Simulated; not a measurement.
Input and command of a calculation (plane waves; scalar-relativistic PAW potentials unless the input names others):

```yaml
crystal:
  lattice:
    - [4.433946833, 0.0, 0.0]
    - [-2.2169734165, 3.8399105964, 0.0]
    - [0.0, 0.0, 2.7488693948]
  atoms:
    - { symbol: Ti, position: [0.0, 0.0, 0.0] }
    - { symbol: Ti, position: [0.3333333333, 0.6666666667, 0.5] }
    - { symbol: Ti, position: [0.6666666667, 0.3333333333, 0.5] }
basis:
  ecutwfc: 420
kpoints:
  mp_grid: { grid: [12, 12, 14] }
hamiltonian:
  xc: pbe
scf:
  occupations: { method: gaussian, width: 0.1 }
  max_iter: 100
output:
  forces: true
  eigenvalues: true
  stress: true
relax:
  adjacent_minimum: "off"
  f_tol: 1.0e-09
  max_steps: 30
  cell: { stress_tol: 0.1, fix: [volume] }
```

```bash
dft run input.yaml --threads 1 --pin off --max-ram 2560MiB --backend cpu --events-out ev --progress --plain --runs-dir out
```

Abridged log:
```
The last accepted step is kept in <dir> (removed where the run ends without a failure and the disk answers)
Pseudopotentials: kind: paw
Pseudopotential: Ti, paw, valence charge 12, recommended cutoff 420 eV (normal)
Functional definition: PBE
Crystal: 3 atoms, lattice volume = 46.802 Å³
Basis set: ecut = 420 eV, 939 PW (Γ), exchange–correlation on 60×60×40 points (8 copies of the dense FFT grid, shifted against one another)
Bands: 22, of which v1, the nominal top of the filled ones, is band 18 counted from 1 (17 counted from 0)
Symmetry: 24 space group operations
Space group: P6/mmm (ITA 191), of the structure as read, at distance tolerance 3.6e-5 Å
k-points: 152 of 2016
Initial density: superposition of atomic densities (neutral atoms: chi_scale 0, normalization atom), corrected by the library's trained network
Initial wavefunctions: pseudopotential atomic-orbital guess
Functional: x = pbe(κ = 0.804, μ = 0.21951497), c = pbe(β = 0.06672455)
SCF iter   1: F=—  HF=-7498.866042 eV  |F-HF|=—  |Δ(HF+E_count)|=         —  Δρ=9.31e-3  dr2=3.97e-2  ethr=1.77e-3  ⟨swp⟩=4.1  Hψ=11364  notcnv=0
SCF iter   2: F=—  HF=-7498.858320 eV  |F-HF|=—  |Δ(HF+E_count)|=   7.72e-3  Δρ=5.12e-3  dr2=1.40e-2  ethr=1.10e-4  ⟨swp⟩=1.0  Hψ=4561  notcnv=0
SCF iter   3: F=—  HF=-7498.855141 eV  |F-HF|=—  |Δ(HF+E_count)|=   3.18e-3  Δρ=3.19e-4  dr2=1.90e-5  ethr=3.88e-5  ⟨swp⟩=2.0  Hψ=4311  notcnv=0
SCF iter   4: F=—  HF=-7498.855126 eV  |F-HF|=—  |Δ(HF+E_count)|=   1.49e-5  Δρ=5.20e-5  dr2=1.18e-6  ethr=5.28e-8  ⟨swp⟩=2.0  Hψ=6139  notcnv=0
SCF iter   5: F=—  HF=-7498.855126 eV  |F-HF|=—  |Δ(HF+E_count)|=   4.08e-7  Δρ=2.36e-5  dr2=3.42e-7  ethr=3.27e-9  ⟨swp⟩=2.0  Hψ=5590  notcnv=0
SCF iter   6: F=-7498.855126 eV  HF=-7498.855126 eV  |F-HF|=1.33e-10  |Δ(HF+E_count)|=   4.57e-8  Δρ=1.35e-6  dr2=3.51e-10  ethr=2.78e-10  ⟨swp⟩=5.0  Hψ=12795  notcnv=0
SCF 1 converged in 6 iterations: F = -7498.855126 eV  dr2 = 3.51e-10
relax step   1: F+E_penalty+E_count = -7498.85512625 eV  Δ(F+E_penalty+E_count) = +0.000e0 eV  max|allowed force component| = 1.480e-16 eV/Å  Δτ_max = 0.0000 Å  P = +12.522 GPa  Ω = 46.802 Å³  fix = [volume]  reactions: volume +12.522 GPa (6 SCF iters, dr2 threshold 1.00e-7 eV, accepted)
Initial density: handed on by an earlier stage of this run
Initial wavefunctions: those handed on with the density
SCF iter   1: F=—  HF=-7498.855194 eV  |F-HF|=—  |Δ(HF+E_count)|=         —  Δρ=1.48e-4  dr2=1.75e-5  ethr=4.36e-8  ⟨swp⟩=2.0  Hψ=19371  notcnv=0
SCF iter   2: F=—  HF=-7498.855158 eV  |F-HF|=—  |Δ(HF+E_count)|=   3.61e-5  Δρ=4.33e-5  dr2=1.09e-6  ethr=4.36e-8  ⟨swp⟩=1.7  Hψ=3533  notcnv=0
   ...
SCF iter   5: F=-7498.855158 eV  HF=-7498.855158 eV  |F-HF|=1.17e-10  |Δ(HF+E_count)|=  7.82e-11  Δρ=5.26e-7  dr2=1.63e-10  ethr=5.95e-12  ⟨swp⟩=2.0  Hψ=4988  notcnv=0
SCF iter   6: F=-7498.855158 eV  HF=-7498.855158 eV  |F-HF|=4.55e-12  |Δ(HF+E_count)|=  1.27e-11  Δρ=9.44e-8  dr2=5.25e-12  ethr=1.00e-12  ⟨swp⟩=1.0  Hψ=7474  notcnv=0
the search or the solves at the SCF's close seem to have found levels that the self-consistency loop had missed (the run counts 1). By its estimate they hold under 1e-12 electrons; where the run keeps them, the occupations were computed again with them
SCF 2 converged in 6 iterations: F = -7498.855158 eV  dr2 = 5.25e-12
relax step   2: F+E_penalty+E_count = -7498.85515817 eV  Δ(F+E_penalty+E_count) = -3.191e-5 eV  max|allowed force component| = 1.480e-16 eV/Å  Δτ_max = 0.0000 Å  P = +12.513 GPa  Ω = 46.802 Å³  energy of the carried Pulay correction = +5.925e-7 eV  fix = [volume]  reactions: volume +12.513 GPa (6 SCF iters, dr2 threshold 7.95e-8 eV, accepted)
Initial wavefunctions: pseudopotential atomic-orbital guess (no wavefunctions were taken with the density)
SCF iter   1: F=—  HF=-7498.855192 eV  |F-HF|=—  |Δ(HF+E_count)|=         —  Δρ=1.45e-6  dr2=1.34e-10  ethr=9.96e-9  ⟨swp⟩=3.0  Hψ=20395  notcnv=0
SCF iter   2: F=-7498.855158 eV  HF=-7498.855158 eV  |F-HF|=2.55e-11  |Δ(HF+E_count)|=   3.43e-5  Δρ=4.44e-7  dr2=2.51e-11  ethr=1.00e-12  ⟨swp⟩=2.4  Hψ=6294  notcnv=0
SCF iter   3: F=-7498.855158 eV  HF=-7498.855158 eV  |F-HF|=7.28e-12  |Δ(HF+E_count)|=  2.55e-11  Δρ=2.09e-7  dr2=3.17e-12  ethr=1.00e-12  ⟨swp⟩=1.0  Hψ=3344  notcnv=0
SCF iter   4: F=-7498.855158 eV  HF=-7498.855158 eV  |F-HF|=9.09e-13  |Δ(HF+E_count)|=  8.19e-12  Δρ=4.69e-8  dr2=1.34e-13  ethr=1.00e-12  ⟨swp⟩=1.0  Hψ=3344  notcnv=0
SCF iter   5: F=-7498.855158 eV  HF=-7498.855158 eV  |F-HF|=9.09e-13  |Δ(HF+E_count)|=    0.00e0  Δρ=4.63e-9  dr2=3.11e-15  ethr=1.00e-12  ⟨swp⟩=1.0  Hψ=3344  notcnv=0
SCF iter   6: F=-7498.855158 eV  HF=-7498.855158 eV  |F-HF|=9.09e-13  |Δ(HF+E_count)|=  9.09e-13  Δρ=7.06e-10  dr2=1.07e-16  ethr=1.00e-12  ⟨swp⟩=1.0  Hψ=7296  notcnv=0
SCF 3 converged in 6 iterations: F = -7498.855158 eV  dr2 = 1.07e-16
SCF converged after 6 iterations
Free energy (F): -7498.855158 eV
Harris-Foulkes:  -7498.855158 eV  (|F-HF|=9.09e-13)
Internal energy: -7498.841618 eV  (E = F + TS)
E sigma→0 (E₀):  -7498.848388 eV
Entropy (-TS):   -0.013539 eV (-4.513 meV/atom)
Fermi energy:    15.036074 eV
--- Forces (eV/Å), atoms counted from 1 ---
  atom   1  Ti     0.00000000     0.00000000     0.00000000
  atom   2  Ti     0.00000000     0.00000000     0.00000000
  atom   3  Ti     0.00000000     0.00000000     0.00000000
--- Stress (GPa, compression-positive) ---
       12.524820       0.000000       0.000000
        0.000000      12.524820       0.000000
        0.000000       0.000000      12.488317
  P = ⅓ Tr σ = 12.5127 GPa (125.127 kbar)
--- Relaxed structure (2 steps of the walk, 2 accepted, 1 SCFs on fresh bases) ---
  F+E_penalty+E_count = -7498.85515756 eV   max|allowed force component| = 7.401e-17 eV/Å   (the final SCF, on the basis selected at the relaxed cell)
  cell:  # Å, volume = 46.8021 Å³
    - [4.43188861, 0.0, 0.0]
    - [-2.21594430, 3.83812812, 0.0]
    - [0.0, 0.0, 2.75142319]
  atoms:
    - { symbol: Ti, position: [0.0, 0.0, 0.0] }
    - { symbol: Ti, position: [0.33333333, 0.66666666, 0.5] }
    - { symbol: Ti, position: [0.66666666, 0.33333333, 0.5] }
```

One setting here is needlessly strict: a force tolerance far tighter than needed, met here only because symmetry leaves no force on the atoms (relax.f_tol: 0.01 → 1e-09). It leaves the result as it was and can only cost iterations: the run converged in 18 SCF iterations over all its steps (reference: 18) with an energy at zero smearing within 0.01 meV/atom of the reference's, pressure 12.51 GPa, largest force 0.000 eV/Å, no gap on the mesh. A reference run from the same start on usual settings converged, and the end of its own relaxation has pressure 12.51 GPa, largest force 0.000 eV/Å, no gap on the mesh (its cell was held, or driven to that pressure on purpose).

The run took 29 s on 1 thread of Arm Neoverse V1, with other jobs on the host, peak memory 0.4 GiB.